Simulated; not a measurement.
The calculation used DFT PBE, scalar-relativistic, plane waves, PAW. All cells share a 420 eV cutoff and Γ-centred k meshes spaced at most about 0.3 Å⁻¹ (about 0.25 or finer for metals, 2π included). Spin is collinear.

Each guess is relaxed in cell and atoms at zero pressure, on a coarse mesh first where it starts far from rest and then on a converged one. The steps can't lower the symmetry of the start, but it can rise. Energies are static (0 K, no zero-point motion).

Two unrelaxed guesses for MoPbO4:

A. (collinear spin from parallel moments)

```cif
data_structure
_symmetry_space_group_name_H-M 'F-43m'
_symmetry_Int_Tables_number 216
_cell_length_a 6.9985
_cell_length_b 6.9985
_cell_length_c 6.9985
_cell_angle_alpha 90.000
_cell_angle_beta 90.000
_cell_angle_gamma 90.000
_cell_volume 342.78
loop_
_atom_site_label
_atom_site_type_symbol
_atom_site_symmetry_multiplicity
_atom_site_Wyckoff_symbol
_atom_site_fract_x
_atom_site_fract_y
_atom_site_fract_z
_atom_site_occupancy
Mo1 Mo 4 d 0.25000 0.25000 0.75000 1
Pb1 Pb 4 b 0.50000 0.00000 0.00000 1
O1 O 16 e 0.12513 0.37487 0.37487 1
```

B. (collinear spin from parallel moments)

```cif
data_structure
_symmetry_space_group_name_H-M 'F-43m'
_symmetry_Int_Tables_number 216
_cell_length_a 6.8652
_cell_length_b 6.8652
_cell_length_c 6.8652
_cell_angle_alpha 90.000
_cell_angle_beta 90.000
_cell_angle_gamma 90.000
_cell_volume 323.56
loop_
_atom_site_label
_atom_site_type_symbol
_atom_site_symmetry_multiplicity
_atom_site_Wyckoff_symbol
_atom_site_fract_x
_atom_site_fract_y
_atom_site_fract_z
_atom_site_occupancy
Mo1 Mo 4 c 0.25000 0.25000 0.25000 1
Pb1 Pb 4 b 0.50000 0.00000 0.00000 1
O1 O 16 e 0.37348 0.12652 0.62652 1
```

Task: Where do they end, and which end is lower?

Result: Both fall into one structure. A: F-43m at 14.3 Å³/atom → F-43m at 11.8 Å³/atom; B: F-43m at 13.5 Å³/atom → F-43m at 11.8 Å³/atom. Conventional cell: a = 6.575 Å. Mo is surrounded by 12 O at 2.72 Å and 4 Pb at 2.85 Å; Pb is surrounded by 12 O at 2.73 Å and 4 Mo at 2.85 Å; O is surrounded by 6 O at 2.30–2.34 Å, 3 Mo at 2.72 Å and 3 Pb at 2.73 Å.

```cif
data_structure
_symmetry_space_group_name_H-M 'P 1'
_symmetry_Int_Tables_number 1
_cell_length_a 4.6496
_cell_length_b 4.6496
_cell_length_c 4.6496
_cell_angle_alpha 60.000
_cell_angle_beta 60.000
_cell_angle_gamma 60.000
_cell_volume 71.08
loop_
_atom_site_label
_atom_site_type_symbol
_atom_site_fract_x
_atom_site_fract_y
_atom_site_fract_z
_atom_site_occupancy
Mo1 Mo 0.75000 0.75000 0.75000 1
Pb1 Pb 0.50000 0.50000 0.50000 1
O1 O 0.12392 0.12392 0.62825 1
O2 O 0.12392 0.62825 0.12392 1
O3 O 0.62825 0.12392 0.12392 1
O4 O 0.12392 0.12392 0.12392 1
```

Ends held by symmetry can be saddle points. This end isn't the lowest form computed: that has the scheelite type, space group I4_1/a (No. 88), is reached from a cell as deposited in COD and lies 2.86 eV/atom below it. Even the lowest of the cells shown lies +1.02 eV/atom against the elements. These runs have no spin–orbit coupling, which can matter for Pb. Another magnetic order may lie lower. Some structure types and database cells were kept out of the candidates from the start, so a known form may be missing.
